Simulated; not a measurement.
# Response of LaN to small distortions

```yaml
crystal:
  lattice:
    - [0.00000, 2.64500, 2.64500]
    - [2.64500, 0.00000, 2.64500]
    - [2.64500, 2.64500, 0.00000]
  atoms:
    - { symbol: La, position: [0.00000, 0.00000, 0.00000] }
    - { symbol: N, position: [0.50000, 0.50000, 0.50000] }
```

Atom numbers follow the list: La1, N2.

The cell is COD entry 1537959, as deposited and not checked against the literature; nothing was relaxed.

Spin–orbit coupling is left out, though it moves levels of the heavy atoms by tenths of an eV or more.

The calculation used an electronic-structure code, DFT, PBE, all-electron LAPW, scalar-relativistic.

Settings: a Γ-centred 8×8×8 k mesh, Fermi–Dirac smearing of 0.01 eV, basis error target 1 meV/atom, no spin polarisation.

The unchanged cell is at 1.40 GPa.

In a metal, stresses and small energies carry noise from the k mesh.

x, y and z are the Cartesian axes of the cell as listed; fractional coordinates follow a strain, and an engineering shear is twice the off-diagonal strain component.

With this change (z strained by +4 % at fixed volume), what becomes of the energy and stress?

Energy change +17 meV/atom; stress change (xx, yy, zz, yz, xz, xy) 3.31, 3.31, -4.18, 0.00, 0.00, 0.00 GPa, compression positive.

With z strained by +1.5 % at fixed volume: energy change +2 meV/atom; stress change (xx, yy, zz, yz, xz, xy) 1.10, 1.10, -1.71, 0.00, 0.00, 0.00 GPa, compression positive.

With atom 2 (N) moved by (0.1155, 0.1155, 0.1155) Å: energy change -11 meV/atom; stress change (xx, yy, zz, yz, xz, xy) 0.51, 0.51, 0.51, -0.08, -0.08, -0.08 GPa, compression positive; change of the force on N2 (0.046, 0.046, 0.046) eV/Å.

What force constant does this one finite step give for N2 along its displacement (all its periodic images move with it)?

k = −ΔF·u/|u|² = -0.39 eV/Å², so the force pushes the atom further, a sign of instability along this zone-centre pattern.

Timing: 4 timed runs behind this (inputs of 2 atoms) took 7.7 to 13 s of wall time each, on one thread (processor not recorded). The program was a development build.
